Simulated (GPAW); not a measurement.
**PbSe (Clausthalite): equation of state with MS2**

The system is PbSe (Clausthalite).

```
CELL_PARAMETERS angstrom
0.00000 3.06065 3.06065
3.06065 0.00000 3.06065
3.06065 3.06065 0.00000
ATOMIC_POSITIONS crystal
Pb 0.00000 0.00000 0.00000
Se 0.50000 0.50000 0.50000
```

- Program: GPAW 26.7.0
- Task: equation of state
- Functional: MS2
- Potentials or basis: GPAW PAW data sets (gpaw-data 1.2.1)
- Cutoff: 600 eV
- Basis: pw
- k mesh: 6 × 6 × 6
- Occupations: fermi-dirac, width 0.05 eV
- Spin: no spin polarisation
- Maxiter: 150
- Eos scales: [0.94, 0.96, 0.98, 1.0, 1.02, 1.04, 1.06]

* Equilibrium volume: 28.70 Å³/atom (rough: see the caveat)
* Bulk modulus: 51 GPa (rough)

Energy against volume, from the lowest point:
```csv
volume (Å³/atom),energy (meV/atom)
26.951,18.59
27.524,8.17
28.097,2.06
28.671,0.00
29.244,1.64
29.818,6.64
30.391,14.66
```

Run time: 5.1 min on 1 thread of Arm Neoverse V1, on a shared host, peak memory 0.99 GiB.

Caveat: the PAW data sets were made with another functional, which shifts forces and pressure a little. Spin-orbit coupling is left out, which matters for the levels of Pb.
